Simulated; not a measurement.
**ZrGeSe: all-electron results**

```xyz
6
Lattice="3.7060 0.0000 0.0000 0.0000 3.7060 0.0000 0.0000 0.0000 8.2710" Properties=species:S:1:pos:R:3 pbc="T T T"
Zr    0.0000    1.8530    2.1753
Zr    1.8530    0.0000    6.0957
Ge    0.0000    0.0000    0.0000
Ge    1.8530    1.8530    0.0000
Se    0.0000    1.8530    5.1280
Se    1.8530    0.0000    3.1430
```

Atom numbers follow the list: Zr1, Zr2, Ge3, Ge4, Se5, Se6.

The cell is COD entry 1527644, as deposited and not checked against the literature; nothing was relaxed.

All numbers are computed: DFT, PBE, all-electron LAPW, scalar-relativistic; DFT, PBE, PAW with the program's default frozen-core files, scalar-relativistic.

For LAPW: a Γ-centred 6×6×3 k mesh, Fermi–Dirac smearing of 0.01 eV, basis error target 0.5 meV/atom, no spin polarisation; the mesh is coarse along some axis. PAW takes a cutoff of 420 eV at this cell. The runs share mesh, smearing and spin set-up. Values come from LAPW unless marked.

```json
{"Pressure at this cell": "3.08 GPa", "Volume per atom": "18.93 Å³"}
```

(1) Give the computed value. Density of states at the Fermi level (0.2 eV bin).

(2) Predict this quantity. Largest force.

(3) Predict this quantity. Stress xx, yy, zz (compression positive).

(4) Predict this quantity. Löwdin charges (with 0.20 e of the cell spilling out of the atomic basis, so their sizes and signs hang on that basis).

(5) Give the computed value. Band gap.

(6) Give the computed value. Bader charges (from the PAW run).

## Answers

(1) 0.08 states/eV per cell.

(2) 0.070 eV/Å on Se5.

(3) 3.14, 3.14, 2.95 GPa.

(4) Zr1 0.50, Ge3 -0.18, Se5 -0.22 e.

(5) None at this level of theory (metallic, semimetallic, or a small gap that the functional closes).

(6) Zr1 +1.61, Ge3 -0.57, Se5 -1.04 e.

Cost: of two timed runs behind this (inputs of 6 atoms), the shorter needed 32 s of wall time and the longer 88 s, on 2 threads (processor not recorded). The program was a development build.
